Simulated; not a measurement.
Ra under changes of volume

One of the cells (69.580 Å³/atom); the others are scaled copies at fixed shape and fractional positions:

```
Ra
1.0
    -2.59105    2.59105    2.59105
     2.59105   -2.59105    2.59105
     2.59105    2.59105   -2.59105
Ra
1
Direct
  0.00000 0.00000 0.00000
```

```yaml
Program: an electronic-structure code
Functional: PBE
Potentials_or_basis: built-in PAW earlier set
Cutoff: "540 eV (not typed: the program's choice for these potentials)"
k_mesh: 7 × 7 × 7
Occupations: fermi-dirac, width 0.05 eV
Spin: no spin polarisation
```

| volume (Å³/atom) | energy over the lowest point (meV/atom) | pressure (GPa) |
| --- | --- | --- |
| 65.487 | 13.77 | 0.8 |
| 66.852 | ? | ? |
| 68.216 | 3.94 | 0.4 |
| 69.580 | 1.30 | 0.2 |
| 70.945 | 0.02 | 0.1 |
| 72.309 | 0.00 | -0.1 |

Task: What does the run at 66.852 Å³/atom give?

Result: Energy over the lowest point 8.05 meV/atom; pressure 0.6 GPa.

Worked out: A Birch-Murnaghan fit of order 3 (a polynomial in V^(-2/3)) to the other rows has its minimum at 71.65 Å³/atom with B0 = V·E''(V) = 7.4 GPa and B' = 3.2. It gives 8.05 meV/atom at 66.852 Å³/atom, against the run's 8.05, and -dE/dV = 0.6 GPa, against 0.6.

Energies are extrapolated to zero smearing.

Run times: 6 timed runs behind this (PBE single point) needed 1.1 to 1.2 s of wall time each (median 1.2 s), on 2 threads of AMD EPYC 7R43 (Zen 3). Launch command: `dft run input.yaml --threads 2 --pin off --max-ram 5632MiB --backend cpu --events-out ev --progress --plain --runs-dir out`. The hosts were shared with other jobs. The program was a development build.
